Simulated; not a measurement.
Crystal: MnPd.

```
Pd Mn
1.0
     3.11013    0.00000    0.00000
     0.00000    3.11013    0.00000
     0.00000    0.00000    3.11013
Pd Mn
1 1
Direct
  0.50000 0.50000 0.50000
  0.00000 0.00000 0.00000
```

The cell comes from a database or a generator and needn't be the stable form of this composition.

- Program: an electronic-structure code
- Task: relaxation of cell and atoms
- Functional: PBE
- Dispersion: D4
- Potentials or basis: built-in PAW
- Cutoff: 420 eV (not typed: the program's choice for these potentials)
- k mesh: 9 × 9 × 9
- Occupations: fermi-dirac, width 0.05 eV
- Spin: collinear spin, ferromagnetic start
- Starting moments: [0.0, 4.0] μB

At the start: volume 15.04 Å³/atom.

Q: How do energy, volume and symmetry change on relaxing?

A: It ends after 4 steps and the volume is 14.76 Å³/atom (-1.8 %); space group Pm-3m (No. 221, to 0.05 Å); moment 4.33 μB per cell.

The path:
```csv
step,energy change (eV),largest force (eV/Å),volume (Å³)
1,0.0000,0.0000,30.08
2,-0.0044,0.0000,29.33
3,-0.0048,0.0000,29.53
4,-0.0046,0.0000,29.53
```

Final structure:
```
Pd Mn
1.0
     3.09085    0.00000    0.00000
     0.00000    3.09085    0.00000
     0.00000    0.00000    3.09085
Pd Mn
1 1
Cartesian
  1.5454 1.5454 1.5454
  0.0000 0.0000 0.0000
```

Caveat: the plane-wave basis is chosen anew once the cell has moved, so the energies of steps on either side of that aren't comparable; pairwise dispersion overbinds metals, which lowers pressure and volume.

Cost: the PBE+D4 cell relaxation behind this (2 atoms in its input) took 9.7 s (wall time) on 2 threads of Arm Neoverse V1, with a peak memory of 0.33 GiB. Launch command: `dft run input.yaml --threads 2 --pin off --max-ram 5632MiB --backend cpu --events-out ev --progress --plain --runs-dir out`. The host was shared, and the program was a development build.
